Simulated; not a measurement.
# AlAs (F-43m) in the unnamed code: band structure with HSE06

Aim: the band structure of AlAs with HSE06.

Program: the unnamed code. These are calculated values, not measurements. Logs are shortened: lines on timing, memory, paths and dates and some standing lists are left out, and cuts for length are marked.

### 1 The structure

Symmetry: F-43m, No. 216, cubic system. The conventional cell has a = 5.661 Å, b = 5.661 Å, c = 5.661 Å, α = 90.00°, β = 90.00°, γ = 90.00°. Around As (site symmetry -43m) lie 4 Al at 2.45 Å. Al (site symmetry -43m) has 4 As at 2.45 Å as nearest neighbours.

### 2 Band structure, HSE06

File input:

```
crystal:
  lattice:
    - [0.0, 2.8304, 2.8304]
    - [2.8304, 0.0, 2.8304]
    - [2.8304, 2.8304, 0.0]
  atoms:
    - { symbol: As, position: [0.75, 0.75, 0.75] }
    - { symbol: Al, position: [0.0, 0.0, 0.0] }
hamiltonian:
  xc: hse06
  pseudopotentials: { kind: paw }
kpoints:
  mp_grid: { grid: [6, 6, 6] }
  band_path:
    path:
      - [[0.0, 0.0, 0.0], [0.5, 0.0, 0.5], [0.5, 0.25, 0.75], [0.375, 0.375, 0.75], [0.0, 0.0, 0.0], [0.5, 0.5, 0.5], [0.625, 0.25, 0.625], [0.5, 0.25, 0.75], [0.5, 0.5, 0.5], [0.375, 0.375, 0.75]]
      - [[0.625, 0.25, 0.625], [0.5, 0.0, 0.5]]
    npoints: 4
scf:
  occupations: { method: fermi_dirac, width: 0.05 }
  n_extra_bands: 6
output:
  forces: true
  stress: true
  eigenvalues: true
  fatbands: false
```

Potentials or basis: unnamed-code PAW.

Standard output:

```text
Warning: output.stress: scf.convergence.dr2_threshold = 1e-7 eV (the SCF's general default) is looser than the 2e-10 eV advised for a printed stress (1e-10 eV for each atom of the cell: 2). What an SCF threshold leaves in a stress goes as its square root, and in the free energy as the threshold itself, and one threshold admits the most on a small cell: of the crystals measured, under no hybrid functional and no lock of the moments, on runs that ended without the residual-converged pass, on stresses that held no estimate of that error, the worst erred by over 100 MPa in a component at 1e-7 eV an atom and by under 5 at 1e-10. Set scf.convergence.dr2_threshold to 2e-10 eV or tighter. The threshold is an SCF's pass mark: one that does not reach it within its budget of iterations ends unconverged, or closes short of it on a stop that the run arms, and scf.convergence.dr2_threshold's page says what that costs each kind of run
Warning: output.stress: scf.exx.energy_threshold = 1e-6 eV is looser than the 2e-8 eV advised for a stress under a hybrid functional (1e-8 eV for each atom of the cell: 2). Every SCF of the exchange loop can meet its threshold on dr2 while the loop round them stops early: no threshold on dr2 bounds what that leaves in the stress. Set scf.exx.energy_threshold to 2e-8 eV or tighter. The threshold is the loop's pass mark: a loop that does not reach it within its budget of cycles ends unconverged, and scf.exx.energy_threshold's page has the law
scf.n_extra_bands = 6 over 9 filled bands (N_el = 18.0): the run solves 15 bands
GPUs: using 1 of 1 available (devices: 1).
Engine: dft, x86_64-unknown-linux-gnu
Pseudopotentials: kind: paw
Pseudopotential: As, paw, valence charge 15, recommended cutoff 420 eV (normal), As.paw
Pseudopotential: Al, paw, valence charge 3, recommended cutoff 420 eV (normal), Al.paw
Functional definition: HSE06
  parameter a = 0.25
  parameter omega = 0.11/bohr
  exchange = pbe_x - a*pbe_x_sr(omega) + a*exact_x_sr(omega)
  correlation = pbe_c
device memory: the entry about to start is reckoned to put 0.5 GiB on a device that reports 50.7 GiB free (of which the cap on the GPU budget leaves the run 18.0 GiB)
GPU FFT provider: cuFFT
GPU libraries: cuBLAS 13.8.2, cuFFT 12.4.0, cuSOLVER 12.3.4
Crystal: 2 atoms, lattice volume = 45.350 Å³
Basis set: ecut = 420 eV, 893 PW (Γ), exchange–correlation on 54×54×54 points (8 copies of the dense FFT grid, shifted against one another)
Bands: 15, of which v1, the nominal top of the filled ones, is band 9 counted from 1 (8 counted from 0)
Symmetry: 24 space group operations
Space group: F-43m (ITA 216), of the structure as read, at distance tolerance 3.6e-5 Å
k-points: 16 of 216 (time reversal used)
Non-local potential: As, projectors of the file, l = 0: 2, l = 1: 2, l = 2: 3, l = 3: 1
Non-local potential: Al, projectors of the file, l = 0: 2, l = 1: 2, l = 2: 1
PAW form: soft (Blöchl's): semilocal exchange-correlation on the pseudo side does not see the compensation charge
PAW frozen core: As, regenerated for the run's functional, and the local potential with it (the file was generated under x = pbe(κ = 0.804, μ = 0.2195149727645171), c = pbe(β = 0.06672455060314922))
PAW frozen core: Al, regenerated for the run's functional, and the local potential with it (the file was generated under x = pbe(κ = 0.804, μ = 0.2195149727645171), c = pbe(β = 0.06672455060314922))
PAW one-centre angular grid: As, 590 points (default); XC on 64 Gauss nodes
PAW one-centre angular grid: Al, 110 points (default); XC on 64 Gauss nodes
Initial density: superposition of atomic densities (neutral atoms: chi_scale 0, normalization atom), corrected by the library's trained network
Initial wavefunctions: pseudopotential atomic-orbital guess
GPU buffer pool allocated for 19683 grid points (all kernels)
GPU transforms: local potential and band sums: pruned to the plane-wave sphere, on 25×27×27
Functional: x = pbe(κ = 0.804, μ = 0.2195149727645171), c = pbe(β = 0.06672455060314922), warm-up for x = pbe(κ = 0.804, μ = 0.2195149727645171) + 0.25 (exact − pbe) at short range (hse, ω = 0.20786987370883472 Å⁻¹), c = pbe(β = 0.06672455060314922); HSE06 as pw.x's `hse` composes it (authors' and Libxc's form: `xc: wpbeh`)
SCF iter   1: F=—  HF=-5394.589137 eV  |F-HF|=—  |Δ(HF+E_count)|=         —  Δρ=1.36e-3  dr2=1.67e-3  ethr=1.77e-3  ⟨swp⟩=11.7  Hψ=1175  notcnv=0
preconditioner: auto → none  [insulator: Δε(μ)=1.419 eV  Ē_g=11.441 eV  σ=0.050 eV  W_gap=1.00  n_scr=14 (ndim 8)  ℏωp=15.6 eV  f_vac=0.006  D(μ)=0.00/eV (n_scr^D=0)]
iter 2 solved again at ethr=5.32e-7 eV; its pass at ethr=9.27e-6 eV (dr2=9.57e-5 eV) is discarded
SCF iter   2: F=-5394.588848 eV  HF=-5394.588849 eV  |F-HF|=1.80e-6  |Δ(HF+E_count)|=   2.88e-4  Δρ=4.57e-4  dr2=9.69e-5  ethr=5.32e-7  ⟨swp⟩=3.4  Hψ=1103  notcnv=0
SCF 1 stopped early in 2 iterations: F = -5394.588848 eV  dr2 = 9.69e-5
device memory: the entry about to start is reckoned to put 1.1 GiB on a device that reports 50.7 GiB free (of which the cap on the GPU budget leaves the run 18.0 GiB)
GPU FFT provider: cuFFT
GPU libraries: cuBLAS 13.8.2, cuFFT 12.4.0, cuSOLVER 12.3.4
Initial density: handed on by an earlier stage of this run
Initial wavefunctions: those handed on with the density
GPU buffer pool allocated for 19683 grid points (all kernels)
GPU transforms: local potential and band sums: pruned to the plane-wave sphere, on 25×27×27
Functional: x = pbe(κ = 0.804, μ = 0.2195149727645171) + 0.25 (exact − pbe) at short range (hse, ω = 0.20786987370883472 Å⁻¹), c = pbe(β = 0.06672455060314922); HSE06 as pw.x's `hse` composes it (authors' and Libxc's form: `xc: wpbeh`)
Exchange kernel: α = 0.2500, screened, ω = 0.2079 Å⁻¹, Wigner–Seitz truncation, v(0) = 1046.6369 eV·Å³, q-mesh 6×6×6, nearest image of the exchange supercell L = 24.02 Å, pair-density grid 15×15×15, without the augmentation charges, whose exchange is taken in its separable form by FFT convolution over the k-point mesh (sized by the pseudopotential files, 24×24×24 at the most), smooth part of the exact exchange by density-matrix convolution in up to 2.81 GiB of GPU memory as planned if the GPU has room (build and FFT work areas not counted)
Frozen-core exchange: fock
SCF iter   1: F=—  HF=-5396.326661 eV  |F-HF|=—  |Δ(HF+E_count)|=         —  Δρ=4.16e-3  dr2=5.79e-3  ethr=5.38e-6  ⟨swp⟩=5.9  Hψ=1074  notcnv=0
preconditioner: auto → none  [insulator: Δε(μ)=2.063 eV  Ē_g=12.870 eV  σ=0.050 eV  W_gap=1.00  n_scr=14 (ndim 8)  ℏωp=15.6 eV  f_vac=0.005  D(μ)=0.00/eV (n_scr^D=0)]
SCF iter   2: F=—  HF=-5396.318070 eV  |F-HF|=—  |Δ(HF+E_count)|=   8.59e-3  Δρ=1.97e-3  dr2=1.36e-3  ethr=5.38e-6  ⟨swp⟩=4.0  Hψ=831  notcnv=0
SCF iter   3: F=—  HF=-5396.317828 eV  |F-HF|=—  |Δ(HF+E_count)|=   2.42e-4  Δρ=8.71e-4  dr2=3.97e-4  ethr=4.63e-6  ⟨swp⟩=2.1  Hψ=388  notcnv=0
SCF iter   4: F=—  HF=-5396.321357 eV  |F-HF|=—  |Δ(HF+E_count)|=   3.53e-3  Δρ=6.31e-4  dr2=6.88e-5  ethr=6.90e-7  ⟨swp⟩=4.0  Hψ=657  notcnv=0
SCF iter   5: F=—  HF=-5396.321322 eV  |F-HF|=—  |Δ(HF+E_count)|=   3.46e-5  Δρ=1.73e-4  dr2=8.16e-6  ethr=3.65e-7  ⟨swp⟩=3.0  Hψ=468  notcnv=0
SCF iter   6: F=-5396.321319 eV  HF=-5396.321319 eV  |F-HF|=9.04e-8  |Δ(HF+E_count)|=   2.65e-6  Δρ=2.34e-5  dr2=3.83e-6  ethr=2.82e-8  ⟨swp⟩=3.6  Hψ=585  notcnv=0
SCF 2 stopped early in 6 iterations: F = -5396.321319 eV  dr2 = 3.83e-6
hybrid outer 1: dexx = +4.195e-3 eV, tail = 4.68e-5 eV
GPU FFT provider: cuFFT
GPU libraries: cuBLAS 13.8.2, cuFFT 12.4.0, cuSOLVER 12.3.4
GPU buffer pool allocated for 19683 grid points (all kernels)
GPU transforms: local potential and band sums: pruned to the plane-wave sphere, on 25×27×27
Exchange kernel: α = 0.2500, screened, ω = 0.2079 Å⁻¹, Wigner–Seitz truncation, v(0) = 1046.6369 eV·Å³, q-mesh 6×6×6, nearest image of the exchange supercell L = 24.02 Å, pair-density grid 15×15×15, without the augmentation charges, whose exchange is taken in its separable form by FFT convolution over the k-point mesh (sized by the pseudopotential files, 24×24×24 at the most), smooth part of the exact exchange by density-matrix convolution in up to 2.81 GiB of GPU memory as planned if the GPU has room (build and FFT work areas not counted)
Frozen-core exchange: fock
SCF iter   1: F=—  HF=-5396.321582 eV  |F-HF|=—  |Δ(HF+E_count)|=         —  Δρ=7.33e-5  dr2=1.42e-6  ethr=1.30e-6  ⟨swp⟩=4.1  Hψ=570  notcnv=0
preconditioner: auto → none  [insulator: Δε(μ)=2.077 eV  Ē_g=12.865 eV  σ=0.050 eV  W_gap=1.00  n_scr=14 (ndim 8)  ℏωp=15.6 eV  f_vac=0.005  D(μ)=0.00/eV (n_scr^D=0)]
SCF iter   2: F=—  HF=-5396.321582 eV  |F-HF|=—  |Δ(HF+E_count)|=   1.46e-7  Δρ=1.01e-5  dr2=1.31e-7  ethr=6.08e-9  ⟨swp⟩=4.0  Hψ=630  notcnv=0
SCF iter   3: F=—  HF=-5396.321583 eV  |F-HF|=—  |Δ(HF+E_count)|=   1.03e-6  Δρ=1.10e-5  dr2=3.56e-8  ethr=8.28e-11  ⟨swp⟩=5.1  Hψ=831  notcnv=0
SCF iter   4: F=-5396.321583 eV  HF=-5396.321583 eV  |F-HF|=1.05e-10  |Δ(HF+E_count)|=   7.70e-9  Δρ=6.53e-7  dr2=2.66e-9  ethr=8.28e-11  ⟨swp⟩=3.0  Hψ=444  notcnv=0
SCF 3 converged in 4 iterations: F = -5396.321583 eV  dr2 = 2.66e-9
  Residual-converged pass: ⟨swp⟩=3.0  Hψ=492  notcnv=0  max |occ|·‖R‖ = 2.4e-6 eV (tolerance 2.4e-6 eV)  dr2=2.62e-9  dr2_onsite=1.55e-11  max |Δocc| = 4.4e-16
hybrid outer 2: dexx = +1.203e-6 eV, tail = 2.56e-8 eV, Δε = 3.11e-3 eV (about 1.14e-4 eV left of the loop's levels)
device memory: the entry about to start is reckoned to put 0.4 GiB on a device that reports 50.1 GiB free (of which the cap on the GPU budget leaves the run 18.0 GiB)
NSCF: frozen V_eff on 42 k-points, pencils in batches of 32, up to order 68
hybrid SCF converged: 2 outer / 10 inner (+2 warm-up), last move |dexx| = 1.20e-6 eV, tail = 2.56e-8 eV
Stability not checked: this state was not tested for a lower state beside it, because the functional holds exact exchange (a hybrid, or Hartree-Fock), whose exchange loop this test does not read (fock_operator; see scf.lower_state_search)
Free energy (F): -5396.321583 eV
Frozen-core exchange: fock
Harris-Foulkes:  -5396.321583 eV  (|F-HF|=1.05e-10)
Internal energy: -5396.321583 eV  (E = F + TS)
E sigma→0 (E₀):  -5396.321583 eV
Fermi energy:    6.965110 eV
--- Per-component energies (eV) ---
  E_band       = -311.407531
  E_kinetic    = 126.197404
  E_local      = -2114.234473  (includes V_loc(G=0)·N_el)
  E_nonlocal   = -660.949888
  E_hartree    = 1132.170172
  E_xc         = -96.682633
  E_vxc        = -87.728204  (∫ρ·V_xc dr)
  E_exx        = -64.958372  (= α·E_x^exact, valence–valence)
  E_paw        = -2260.722651  (= ΣΔE_a)
  E_vpaw       = 290.882770  (= ΣTr[D̂ρ^β])
  E_aug_tail   = 0.000006  (compensation charges beyond the density's cutoff)
  E_ewald      = -1456.336059
  E_core_change = -0.805092  (= ΣΔE_core)
  E_smearing   = -0.000000  (= −TS)
  E_closure    = 0.000001  (closes the sum)
  Σ components = -5396.321583   (vs F -5396.321583, Δ=9.09e-13)
--- Forces (eV/Å), atoms counted from 1 ---
  atom   1  As     0.00000000     0.00000000     0.00000000
  atom   2  Al    -0.00000000     0.00000000    -0.00000000
  max |Σ_I F_I| component: 1.84e-16 eV/Å
--- Stress (GPa, compression-positive) ---
        0.900661      -0.000000      -0.000000
        0.000000       0.900661       0.000000
       -0.000000       0.000000       0.900661
  P = ⅓ Tr σ = 0.9007 GPa (9.007 kbar)
--- Band table (eV; the first three rows and the last of 16) ---
  k-point 0: bands = ["-31.8128", "-31.8128", "-31.8128", "-31.8014", "-31.8014", "-7.1281", "5.9256", "5.9256", "5.9256", "8.8790", "11.0852", "11.0852", "11.0852", "15.8146", "15.9944"]
  k-point 1: bands = ["-31.8127", "-31.8125", "-31.8125", "-31.8014", "-31.8014", "-6.8279", "3.7228", "5.6449", "5.6449", "9.6131", "11.5521", "11.5521", "12.0454", "15.1479", "15.1479"]
  k-point 2: bands = ["-31.8125", "-31.8121", "-31.8121", "-31.8013", "-31.8013", "-6.0640", "1.0379", "5.2069", "5.2069", "9.1027", "11.6749", "11.6749", "14.4493", "16.0388", "16.0388"]
  k-point 15: bands = ["-31.8128", "-31.8116", "-31.8110", "-31.8016", "-31.8008", "-4.8727", "0.2378", "2.7345", "3.0247", "9.8257", "10.8603", "14.1135", "14.8297", "17.7776", "19.6149"]
```

It took 59 s on 1 × NVIDIA H100 80GB HBM3 with 2 threads of AMD EPYC 7R13 (Zen 3), shared host; peak memory 2 GiB.

What came out:

- Free energy: -5396.3216 eV
- Pressure: 0.9 GPa
- Band gap on the k mesh: 2.08 eV, indirect (least direct gap 2.95 eV)
- Band gap along the path: 2.08 eV, indirect (least direct gap 2.95 eV)

Levels at the corners of the path, in eV from the valence-band top:
```csv
point,band 5,band 6,band 7,band 8,band 9,band 10,band 11,band 12,band 13,band 14
Γ,-37.73,-13.05,0.00,0.00,0.00,2.95,5.16,5.16,5.16,9.89
X,-37.73,-10.83,-5.96,-2.38,-2.38,2.08,2.99,11.63,11.63,13.10
W,-37.73,-10.79,-5.57,-3.46,-3.04,5.09,6.65,6.72,6.92,11.88
K,-37.73,-10.86,-5.67,-3.71,-1.96,2.94,5.84,9.31,9.50,9.87
Γ,-37.73,-13.05,0.00,0.00,0.00,2.95,5.16,5.16,5.16,9.89
L,-37.73,-11.45,-6.11,-0.90,-0.90,2.93,5.54,5.54,8.69,12.38
U,-37.73,-10.86,-5.67,-3.71,-1.96,2.94,5.84,9.31,9.50,9.87
W,-37.73,-10.79,-5.57,-3.46,-3.04,5.09,6.65,6.72,6.92,11.88
L,-37.73,-11.45,-6.11,-0.90,-0.90,2.93,5.54,5.54,8.69,12.38
K,-37.73,-10.86,-5.67,-3.71,-1.96,2.94,5.84,9.31,9.50,9.87
U,-37.73,-10.86,-5.67,-3.71,-1.96,2.94,5.84,9.31,9.50,9.87
X,-37.73,-10.83,-5.96,-2.38,-2.38,2.08,2.99,11.63,11.63,13.10
```

Caveat: the PAW data sets come from PBE, with cores solved anew for the run's functional, which leaves a small shift of forces and pressure; the thresholds are loose for stress.
